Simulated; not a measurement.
**Cs2KInCl6: normal modes**

Aim: for Cs2KInCl6, relax the cell and get the zone-centre phonons.

Program: an electronic-structure code. Level of theory: DFT PBEsol, scalar-relativistic, plane waves, PAW. These are calculated values, not measurements.

## 1. The structure to begin with

It takes space group Fm-3m (No. 225, cubic). Conventional cell: a = 11.156 Å, b = 11.156 Å, c = 11.156 Å, α = 90.00°, β = 90.00°, γ = 90.00°. K (site symmetry m-3m) has 6 Cl at 3.03 Å as nearest neighbours. Around Cs (site symmetry -43m) lie 12 Cl at 3.95 Å. Around In (site symmetry m-3m) lie 6 Cl at 2.55 Å. Cl (site symmetry 4mm) is surrounded by 1 In at 2.55 Å and 1 K at 3.03 Å.

Structure file:

```xyz
10
Lattice="0.0000 5.5781 5.5781 5.5781 0.0000 5.5781 5.5781 5.5781 0.0000" Properties=species:S:1:pos:R:3 pbc="T T T"
K     5.5781    5.5781    5.5781
Cs    8.3672    8.3672    8.3672
Cs    2.7891    2.7891    2.7891
In    0.0000    0.0000    0.0000
Cl    2.5500    5.5781    5.5781
Cl    5.5781    5.5781    2.5500
Cl    8.6062    5.5781    5.5781
Cl    5.5781    2.5500    5.5781
Cl    5.5781    8.6062    5.5781
Cl    5.5781    5.5781    8.6062
```

The structure comes from the Materials Project (structure only).

## 2. Quick check of gap, pressure and forces

input.yaml

```yaml
crystal:
  lattice:
    - [0.0, 5.578127, 5.578127]
    - [5.578127, 0.0, 5.578127]
    - [5.578127, 5.578127, 0.0]
  atoms:
    - { symbol: K, position: [0.5, 0.5, 0.5] }
    - { symbol: Cs, position: [0.75, 0.75, 0.75] }
    - { symbol: Cs, position: [0.25, 0.25, 0.25] }
    - { symbol: In, position: [0.0, 0.0, 0.0] }
    - { symbol: Cl, position: [0.771426, 0.228574, 0.228574] }
    - { symbol: Cl, position: [0.228574, 0.228574, 0.771426] }
    - { symbol: Cl, position: [0.228574, 0.771426, 0.771426] }
    - { symbol: Cl, position: [0.228574, 0.771426, 0.228574] }
    - { symbol: Cl, position: [0.771426, 0.228574, 0.771426] }
    - { symbol: Cl, position: [0.771426, 0.771426, 0.228574] }
basis:
  ecutwfc: 420
kpoints:
  mp_grid: { grid: [4, 4, 4] }
hamiltonian:
  xc: pbesol
scf:
  occupations: { method: gaussian, width: 0.1 }
output:
  forces: true
  stress: true
  eigenvalues: true
```

The run is started by

```console
> dft run input.yaml --threads 2 --pin off --max-ram 5120MiB --backend cpu --events-out ev --progress --plain --runs-dir out
```

Log, shortened:

```text
[...]
SCF converged after 6 iterations
Free energy (F): -24594.690160 eV
[...]
E sigma→0 (E₀):  -24594.690160 eV
Fermi energy:    3.003724 eV
[...]
--- Forces (eV/Å), atoms counted from 1 ---
  atom   1  K      0.00000000     0.00000000     0.00000000
  atom   2  Cs    -0.00000000    -0.00000000    -0.00000000
  atom   3  Cs    -0.00000000     0.00000000     0.00000000
  atom   4  In    -0.00000000    -0.00000000     0.00000000
  atom   5  Cl    -0.16149002     0.00000000     0.00000000
  atom   6  Cl    -0.00000000    -0.00000000    -0.16149002
  atom   7  Cl     0.16149002    -0.00000000    -0.00000000
  atom   8  Cl    -0.00000000    -0.16149002     0.00000000
[...]
--- Stress (GPa, compression-positive) ---
       -1.347305       0.000000       0.000000
        0.000000      -1.347305      -0.000000
        0.000000      -0.000000      -1.347305
  P = ⅓ Tr σ = -1.3473 GPa (-13.473 kbar)
--- Band table (eV; the first three rows and the last of 8) ---
[...]
```

It took 6.1 s on 2 threads of Arm Neoverse V1, shared host; peak memory 0.69 GiB.

The probe gives pressure -1.3 GPa, largest force 0.16 eV/Å, gap on this mesh 3.34 eV.

(Continued in part 2 of 3.)
